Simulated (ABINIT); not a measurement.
# ZrO2 in ABINIT: the effect of Hubbard term

Crystal: ZrO2.

```
Zr O
1.0
     0.00000    2.54507    2.54507
     2.54507    0.00000    2.54507
     2.54507    2.54507    0.00000
Zr O
1 2
Cartesian
  0.0000 0.0000 0.0000
  3.8176 3.8176 3.8176
  1.2725 1.2725 1.2725
```

Measurements of this composition are mostly on another form, of space group No. 14.

Alike in all runs:

| Quantity | Value |
| --- | --- |
| Program | ABINIT 10.8.3 (patched build) |
| Task | single point |
| Functional | PBE |
| Potentials or basis | JTH PAW PBE v2.0 |
| Cutoff | 626 eV |
| k mesh | 9 × 9 × 9 |
| Occupations | fermi-dirac, width 0.05 eV |
| Spin | no spin polarisation |
| Double counting (usepawu) | 1 |
| Fine-grid cutoff | 1224.51 eV |

Question: One run gave: gap on the mesh 4.48 eV; pressure 10.6 GPa. Which Hubbard term did it use?
A. Zr d U = 4 eV
B. Zr d U = 6 eV
C. Zr d U = 2 eV
D. Zr d U = 0 eV
E. Zr d U = 8 eV

Answer: B.

```tsv
Hubbard term	gap on the mesh (eV)	pressure (GPa)
Zr d U = 0 eV	3.40	3.1
Zr d U = 2 eV	3.76	5.5
Zr d U = 4 eV	4.12	8.1
Zr d U = 6 eV	4.48	10.6
Zr d U = 8 eV	4.70	13.2
```

Caveats: an odd mesh through Γ misses points on the zone boundary, where band edges often lie.

Time and hardware: 5 timed runs behind this (PBE+U single point; inputs of 3 atoms) needed 25 to 28 s of wall time each (median 25 s), on one thread of AMD EPYC 7R43 (Zen 3). Launch command: `abinit run.abi > log 2>&1`. The hosts were shared with other jobs, which can slow a run.
